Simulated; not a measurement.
# SrPd2: under pressure

An exercise on one series of results from a longer session: the logs are not shown, and one member is left open.

Program: an electronic-structure code. Level of theory: DFT r2SCAN, scalar-relativistic, plane waves, PAW. These are calculated values, not measurements.

1 further run of the same task is left out (set aside as unsound or not needed).

### The system as given

It takes space group Fd-3m (No. 227, cubic). Conventional cell: a = 7.857 Å, b = 7.857 Å, c = 7.857 Å, α = 90.00°, β = 90.00°, γ = 90.00°. Sr (site symmetry -43m) is surrounded by 12 Pd at 3.26 Å and 4 Sr at 3.40 Å. Pd (site symmetry -3m) is surrounded by 6 Pd at 2.78 Å and 6 Sr at 3.26 Å.

As a file:

```xyz
6
Lattice="0.0000 3.9286 3.9286 3.9286 0.0000 3.9286 3.9286 3.9286 0.0000" Properties=species:S:1:pos:R:3 pbc="T T T"
Sr    3.9286    3.9286    3.9286
Sr    5.8930    5.8930    5.8930
Pd    0.9822    0.9822    0.9822
Pd    0.9822    2.9465    2.9465
Pd    2.9465    2.9465    0.9822
Pd    2.9465    0.9822    2.9465
```

It is the result of an earlier relaxation at this level (volume 20.21 Å³/atom; gap on the mesh: none (metal)).

The first run:

The input, input.yaml:

```yaml
crystal:
  lattice:
    - [0.0, 3.9657327384, 3.9657327384]
    - [3.9657327384, 0.0, 3.9657327384]
    - [3.9657327384, 3.9657327384, 0.0]
  atoms:
    - { symbol: Sr, position: [0.5, 0.5, 0.5] }
    - { symbol: Sr, position: [0.75, 0.75, 0.75] }
    - { symbol: Pd, position: [0.125, 0.125, 0.125] }
    - { symbol: Pd, position: [0.625, 0.125, 0.125] }
    - { symbol: Pd, position: [0.125, 0.125, 0.625] }
    - { symbol: Pd, position: [0.125, 0.625, 0.125] }
basis:
  ecutwfc: 500
kpoints:
  mp_grid: { grid: [8, 8, 8] }
hamiltonian:
  xc: r2scan
scf:
  occupations: { method: gaussian, width: 0.1 }
output:
  forces: true
  stress: true
  eigenvalues: true
relax:
  adjacent_minimum: "off"
  f_tol: 0.008
  max_steps: 50
  cell: { stress_tol: 0.08, p_target: -3.0 }
```

The run is started by

```
> dft run input.yaml --threads 1 --pin off --max-ram 2560MiB --backend cpu --events-out ev --progress --plain --runs-dir out
```

Steps of the session up to this table: Target pressure -3 GPa; Target pressure 3 GPa; 8 GPa; Relaxing at 15 GPa; Relaxing at 30 GPa; Relaxing at 60 GPa.

One of the session's tables, all rows but one given; the rest of the session is left out.

It belongs to the step «Volume, cell and gap against pressure». Lengths are those of the vectors of the cell that was run:

| P (GPa) | V (Å³/atom) | a (Å) | b (Å) | c (Å) | ΔH (eV/atom) |
| --- | --- | --- | --- | --- | --- |
| -3 | 20.96 | 5.623 | 5.623 | 5.623 | -0.385 |
| 0 | 20.21 | 5.556 | 5.556 | 5.556 | 0.000 |
| 3 | 19.60 | 5.499 | 5.499 | 5.499 | 0.372 |
| 8 | 18.77 | 5.421 | 5.421 | 5.421 | 0.971 |
| 15 | ? | ? | ? | ? | ? |
| 30 | 16.51 | 5.194 | 5.194 | 5.194 | 3.376 |
| 60 | 14.81 | 5.009 | 5.009 | 5.009 | 6.295 |

Q: Estimate the row for P (GPa) = 15 from the others.

Worked estimate for «V (Å³/atom)». A straight line through the neighbours (8, 18.77) and (30, 16.51) gives 18.77 + (16.51 − 18.77) × (15 − 8) / (30 − 8) = 18.05; a parabola fitted to 4 rows on both sides gives 18.00.

The run gave: V (Å³/atom): 17.88; a (Å): 5.333; b (Å): 5.333; c (Å): 5.333; ΔH (eV/atom): 1.770. In «V (Å³/atom)» the line misses by +0.17 and the parabola by +0.12.

ΔH is E + PV over the energy at zero pressure; a, b and c are the vectors of the computed cell. 

Time and hardware: 7 timed runs behind this (inputs of 6 atoms) needed 42 s to 1.9 min of wall time each (median 50 s), on one thread of Arm Neoverse V2 or Intel Xeon 6975P-C (Granite Rapids). Among them: r2SCAN cell relaxation, 1.9 min. The hosts were shared, so the times are rough. The program was a development build.
